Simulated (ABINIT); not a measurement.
# CoO (Fm-3m) in ABINIT: equation of state

Aim: energy against volume of CoO in PBEsol, for its equilibrium volume and stiffness.

All numbers are computed with ABINIT 10.8.3 (patched build); they aren't measurements. Logs are shortened: lines on timing, memory, paths and dates and some standing lists are left out, and cuts for length are marked. The log counts tension as positive stress, the text compression.

**1. Starting point**

The structure is cubic, space group Fm-3m (No. 225). Conventional cell: a = 4.263 Å, b = 4.263 Å, c = 4.263 Å, α = 90.00°, β = 90.00°, γ = 90.00°. Co (site symmetry m-3m) has 6 O at 2.13 Å as nearest neighbours. Around O (site symmetry m-3m) lie 6 Co at 2.13 Å.

**2. Equation of state, PBEsol, collinear spin, ferromagnetic start**

Contents of run.abi:

```
ndtset 7
scalecart1 3*0.9795861087
scalecart2 3*0.9864848297
scalecart3 3*0.9932883884
scalecart4 3*1.0000000000
scalecart5 3*1.0066227096
scalecart6 3*1.0131594038
scalecart7 3*1.0196128224

pp_dirpath "./"
pseudos "Co.upf, O.upf"

acell 3.0143962082 3.0143962082 3.0143962082 Angstrom
rprim
     0.0000000000     0.7071067812     0.7071067812
     0.7071067812     0.0000000000     0.7071067812
     0.7071067812     0.7071067812     0.0000000000
ntypat 2
znucl 27 8
natom 2
typat 1 2
xred
     0.0000000000     0.0000000000     0.0000000000
     0.5000000000     0.5000000000     0.5000000000

ecut 48.0

kptopt 1
ngkpt 11 11 11
nshiftk 1
shiftk 0.0 0.0 0.0

ixc -116133

nband 16
occopt 3
tsmear 0.00183747

nsppol 2
spinat
     0.0000000000     0.0000000000     2.0000000000
     0.0000000000     0.0000000000     0.0000000000

nstep 100
tolvrs 1.0e-10

iomode 3
prtwf 0
prtden 0
prteig 0
prtebands 0
```

Potentials or basis: PseudoDojo NC SR PBEsol v0.4.1 standard.

Command:

```bash
$ mpirun --bind-to none -np 4 abinit run.abi > log 2>&1
```

run.abo:

```text
.Version 10.8.3 of ABINIT
 DATASET    1 : space group Fm -3 m (#225); Bravais cF (face-center cubic)
================================================================================
 Values of the parameters that define the memory need for DATASET  1.
     intxc =       0    ionmov =       0      iscf =       7    lmnmax =       6
     lnmax =       6     mgfft =      36  mpssoang =       3    mqgrid =    3001
     natom =       2  nloc_mem =       1    nspden =       2   nspinor =       1
    nsppol =       2      nsym =      48    n1xccc =    2501    ntypat =       2
    occopt =       3   xclevel =       2
       mpw =        1972          nfft =       46656          nkpt =          56
================================================================================
================================================================================
[... 61 lines left out ...]
 DATASET    7 : space group Fm -3 m (#225); Bravais cF (face-center cubic)
================================================================================
 Values of the parameters that define the memory need for DATASET  7.
     intxc =       0    ionmov =       0      iscf =       7    lmnmax =       6
     lnmax =       6     mgfft =      40  mpssoang =       3    mqgrid =    3001
     natom =       2  nloc_mem =       1    nspden =       2   nspinor =       1
    nsppol =       2      nsym =      48    n1xccc =    2501    ntypat =       2
    occopt =       3   xclevel =       2
       mpw =        2215          nfft =       64000          nkpt =          56
================================================================================
================================================================================

--------------------------------------------------------------------------------
------------- Echo of variables that govern the present computation ------------
--------------------------------------------------------------------------------
 -outvars: echo values of preprocessed input variables --------
            acell      5.6963832685E+00  5.6963832685E+00  5.6963832685E+00 Bohr
              amu      5.89332000E+01  1.59994000E+01
             ecut      4.80000000E+01 Hartree
                       outvar_i_n : Printing only first  50 k-points.
              ixc     -116133
           jdtset        1    2    3    4    5    6    7
                       outvar_i_n : Printing only first  50 k-points.
         kptrlatt       11    0    0      0   11    0      0    0   11
          kptrlen1     6.13810771E+01
          kptrlen2     6.18133525E+01
          kptrlen3     6.22396649E+01
          kptrlen4     6.26602160E+01
          kptrlen5     6.30751964E+01
          kptrlen6     6.34847870E+01
          kptrlen7     6.38891596E+01
            natom           2
            nband          16
           ndtset           7
            ngfft1         36      36      36
            ngfft2         36      36      36
            ngfft3         36      36      36
            ngfft4         36      36      36
[... 269 lines left out ...]
12 -116133 2 -1 936                           pspcod,pspxc,lmax,lloc,mmax
     nproj     2     2     1

   5.75511396E+02                                ecore*ucvol(ha*bohr**3)
--------------------------------------------------------------------------------

================================================================================

--- !BeginCycle
iteration_state: {dtset: 1, }
solver: {iscf: 7, nstep: 100, nline: 4, wfoptalg: 0, }
tolerances: {tolvrs: 1.00E-10, }
...
[... 998 lines left out ...]
 getcut: wavevector=  0.0000  0.0000  0.0000  ngfft=  40  40  40
         ecut(hartree)=     48.000   => boxcut(ratio)=   2.20821

 getcut : COMMENT -
  Note that boxcut > 2.2 ; recall that boxcut=Gcut(box)/Gcut(sphere) = 2
  is sufficient for exact treatment of convolution.
  Such a large boxcut is a waste : you could raise ecut
  e.g. ecut=   58.514131 Hartrees makes boxcut=2

--------------------------------------------------------------------------------

================================================================================

--- !BeginCycle
iteration_state: {dtset: 7, }
solver: {iscf: 7, nstep: 100, nline: 4, wfoptalg: 0, }
tolerances: {tolvrs: 1.00E-10, }
...
[... 134 lines left out ...]
-Cartesian components of stress tensor (GPa)         [Pressure= -1.9280E+01 GPa]
- sigma(1 1)=  1.92797786E+01  sigma(3 2)=  0.00000000E+00
- sigma(2 2)=  1.92797786E+01  sigma(3 1)=  0.00000000E+00
- sigma(3 3)=  1.92797786E+01  sigma(2 1)=  0.00000000E+00

== END DATASET(S) ==============================================================
================================================================================

 -outvars: echo values of variables after computation  --------
            acell      5.6963832685E+00  5.6963832685E+00  5.6963832685E+00 Bohr
           etotal1    -1.6927060474E+02
           etotal2    -1.6927038545E+02
           etotal3    -1.6926984737E+02
           etotal4    -1.6926901008E+02
           etotal5    -1.6926789278E+02
           etotal6    -1.6926652010E+02
           etotal7    -1.6926491819E+02
            fcart1    -0.0000000000E+00 -0.0000000000E+00 -0.0000000000E+00
                      -0.0000000000E+00 -0.0000000000E+00 -0.0000000000E+00
            fcart2    -0.0000000000E+00 -0.0000000000E+00 -0.0000000000E+00
                      -0.0000000000E+00 -0.0000000000E+00 -0.0000000000E+00
            fcart3    -0.0000000000E+00 -0.0000000000E+00 -0.0000000000E+00
                      -0.0000000000E+00 -0.0000000000E+00 -0.0000000000E+00
            fcart4    -0.0000000000E+00 -0.0000000000E+00 -0.0000000000E+00
                      -0.0000000000E+00 -0.0000000000E+00 -0.0000000000E+00
            fcart5    -0.0000000000E+00 -0.0000000000E+00 -0.0000000000E+00
                      -0.0000000000E+00 -0.0000000000E+00 -0.0000000000E+00
[... 38 lines left out ...]
                       0.0000000000E+00  0.0000000000E+00  0.0000000000E+00
           xangst1     0.0000000000E+00  0.0000000000E+00  0.0000000000E+00
                       2.0879877907E+00  2.0879877907E+00  2.0879877907E+00
           xangst2     0.0000000000E+00  0.0000000000E+00  0.0000000000E+00
                       2.1026924145E+00  2.1026924145E+00  2.1026924145E+00
           xangst3     0.0000000000E+00  0.0000000000E+00  0.0000000000E+00
                       2.1171941999E+00  2.1171941999E+00  2.1171941999E+00
           xangst4     0.0000000000E+00  0.0000000000E+00  0.0000000000E+00
                       2.1315000000E+00  2.1315000000E+00  2.1315000000E+00
           xangst5     0.0000000000E+00  0.0000000000E+00  0.0000000000E+00
                       2.1456163056E+00  2.1456163056E+00  2.1456163056E+00
           xangst6     0.0000000000E+00  0.0000000000E+00  0.0000000000E+00
                       2.1595492692E+00  2.1595492692E+00  2.1595492692E+00
           xangst7     0.0000000000E+00  0.0000000000E+00  0.0000000000E+00
                       2.1733047310E+00  2.1733047310E+00  2.1733047310E+00
             xred      0.0000000000E+00  0.0000000000E+00  0.0000000000E+00
                       5.0000000000E-01  5.0000000000E-01  5.0000000000E-01
 Calculation completed.
```

It took 5.7 min on 4 MPI ranks of Intel Xeon Platinum 8488C (Sapphire Rapids), shared host; peak memory 0.52 GiB.

What came out:

| Property | Result |
| --- | --- |
| Equilibrium volume | 9.08 Å³/atom (rough: see the caveat) |
| Bulk modulus | 187 GPa (rough) |

Energy against volume, from the lowest point:
| volume (Å³/atom) | energy (meV/atom) |
| --- | --- |
| 9.103 | 0.00 |
| 9.297 | 2.98 |
| 9.490 | 10.30 |
| 9.684 | 21.70 |
| 9.878 | 36.90 |
| 10.071 | 55.57 |
| 10.265 | 77.37 |

Caveat: pressures at fixed basis lie under the slope of the energies; the fit is doubtful: noisy points or a state that changes with volume; the minimum lies near or beyond the end of the volumes run.
